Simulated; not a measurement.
Input and command of a calculation (plane waves; scalar-relativistic PAW potentials unless the input names others):

```yaml
crystal:
  lattice:
    - [2.5684976572, 0.0, 0.0]
    - [0.0, 2.5684976572, 0.0]
    - [0.0, 0.0, 2.7036817444]
  atoms:
    - { symbol: As, position: [0.5, 0.5, 0.5] }
basis:
  ecutwfc: 420
kpoints:
  mp_grid: { grid: [18, 18, 18] }
hamiltonian:
  xc: pbe
scf:
  occupations: { method: gaussian, width: 0.15 }
  max_iter: 75
output:
  forcess: true
  eigenvalues: true
  stress: true
```

```bash
dft run input.yaml --threads 1 --pin off --max-ram 1228MiB --backend cpu --events-out ev --progress --plain --runs-dir out
```

Question: Will this input run?

Answer: The program refuses it, because of a misspelt key (the key output.forces typed as forcess). With the key spelt rightly it is accepted.

Abridged log:
```
Error: YAML parse error: error: line 18 column 3: unknown field `forcess`, expected one of write_density, write_potential, write_potential_components, volumetric_format, write_bands, fatbands, populations, hubbard, elf, band_densities, bader, dos, optics, efg, charged_corrections, wannier, polarization, topological_invariants, transmission, current_voltage, crpa, pair_interaction, rpa_energy, embedding, core_levels, xc_energy_on_converged_density, boltztrap, local_orbitals, orbitals, eigenstates, states_by_energy, atomic_orbital_hamiltonian, active_space, given_orbital_levels, support_matrices ...
  --> <input>:18:3
   |
16 |   max_iter: 75
17 | output:
18 |   forcess: true
   |   ^ unknown field `forcess`, expected one of write_density, write_potential, write_potential_components, volumetric_format, write_bands, fatbands, populations, hubbard, elf, band_densities, bader, dos, optics, efg, charged_corrections, wannier, polarization, topological_invariants, transmission, current_voltage, crpa, pair_interaction, rpa_energy, embedding, core_levels, xc_energy_on_converged_density, boltztrap, local_orbitals, orbitals, eigenstates, states_by_energy, atomic_orbital_hamiltonian, active_space, given_orbital_levels, support_matrices, forces, stress, cutoff_correction, eige ...
19 |   eigenvalues: true
20 |   stress: true
   |
```